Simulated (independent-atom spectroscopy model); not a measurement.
## Photoelectron survey of BaTiS₃

Material: BaTiS₃, density 4.09 g/cm³ (from a cell in the Crystallography Open Database). Peak areas are calculated for a homogeneous solid (computed cross sections, dipole angular factors, TPP-2M paths, tabulated binding energies of the elements, no chemical shifts). The TPP-2M gap parameter is set to 0, which shortens the paths if the solid is an insulator. At this photon energy non-dipole terms are ignored and TPP-2M is extrapolated. Listed are full shells bound by more than 14 eV, with kinetic energy above 150 eV and area above 1 % of the strongest (a doublet is listed only if both partners pass the cuts on binding and kinetic energy, and then whole if its stronger partner passes 1 %); Auger lines and the 2s levels of N, O and F are left out, and shallow levels are bands in real solids.

Conditions: photon energy 9251.7 eV, 45° between source and analyser.

```tsv
binding energy (eV)	assignment	relative intensity
89.9	Ba 4d5/2	2.0
92.6	Ba 4d3/2	1.4
178.6	Ba 4p3/2	6.5
192.0	Ba 4p1/2	3.9
230.9	S 2s	5.8
253.5	Ba 4s	4.7
453.8	Ti 2p3/2	2.1
460.2	Ti 2p1/2	1.1
560.9	Ti 2s	6.3
780.5	Ba 3d5/2	10.0
795.7	Ba 3d3/2	7.3
1063.0	Ba 3p3/2	29.0
1137.0	Ba 3p1/2	17.1
1293.0	Ba 3s	18.3
2472.0	S 1s	67.7
4966.0	Ti 1s	49.3
5247.0	Ba 2p3/2	100.0
5624.0	Ba 2p1/2	55.4
5989.0	Ba 2s	39.8
```

Q: How do the shares of the listed intensity compare with the atomic fractions?

A: Ba: 69.0 % of the intensity, 20.0 % of the atoms; S: 17.2 % of the intensity, 60.0 % of the atoms; Ti: 13.8 % of the intensity, 20.0 % of the atoms. Subshell cross sections and mean free paths differ from peak to peak.
